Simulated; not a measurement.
## YbClO under changes of volume

One of the cells (20.140 Å³/atom); the others are scaled copies at fixed shape and fractional positions:

```
Yb Cl O
1.0
     1.94279    1.12167    9.24184
    -1.94279    1.12167    9.24184
     0.00000   -2.24334    9.24184
Yb Cl O
2 2 2
Direct
  0.61332 0.61332 0.61332
  0.38668 0.38668 0.38668
  0.88824 0.88824 0.88824
  0.11175 0.11175 0.11175
  0.69569 0.69569 0.69569
  0.30431 0.30431 0.30431
```

The cell is a database's computed one.

| Property | Result |
| --- | --- |
| Program | unnamed code |
| Functional | PBE |
| Potentials or basis | built-in PAW |
| Cutoff | 420 eV (not typed: the program's choice for these potentials) |
| k mesh | 8 × 8 × 8 |
| Occupations | fermi-dirac, width 0.05 eV |
| Spin | collinear spin, ferromagnetic start |
| Starting moments | [1.0, 1.0, 0.0, 0.0, 0.0, 0.0] μB |

```tsv
volume (Å³/atom)	energy over the lowest point (meV/atom)	pressure (GPa)	largest force (eV/Å)
18.931	0.00	0.9	1.125
19.334	0.03	-0.8	1.178
19.737	4.11	-2.3	1.224
20.140	11.82	-3.7	1.262
20.542	22.70	-4.9	1.294
20.945	36.44	-5.9	1.320
21.348	?	?	?
```

Problem. What does the run at 21.348 Å³/atom give?

Solution. Energy over the lowest point 52.69 meV/atom; pressure -6.9 GPa; largest force 1.341 eV/Å.

Worked out: A Birch-Murnaghan fit of order 3 (a polynomial in V^(-2/3)) to the other rows has its minimum at 19.13 Å³/atom with B0 = V·E''(V) = 82 GPa and B' = 4.7 at fixed shape and positions, which overstates the stiffness. It gives 52.71 meV/atom at 21.348 Å³/atom, against the run's 52.69, and -dE/dV = -6.9 GPa, against -6.9.

Energies are extrapolated to zero smearing.

Caveats: without U or exact exchange the f levels are misplaced, which can close gaps and shift moments and volumes; forces of over 1 eV/Å show positions far from the minimum, so gaps and moduli don't describe the material at rest.

Run times: 7 timed runs behind this (PBE single point; inputs of 6 atoms) took 48 to 69 s of wall time each (median 56 s), on 2 threads of Arm Neoverse V1. Launch command: `dft run input.yaml --threads 2 --pin off --max-ram 5120MiB --backend cpu --events-out ev --progress --plain --runs-dir out`. The hosts were shared, so the times are rough. The program was a development build.
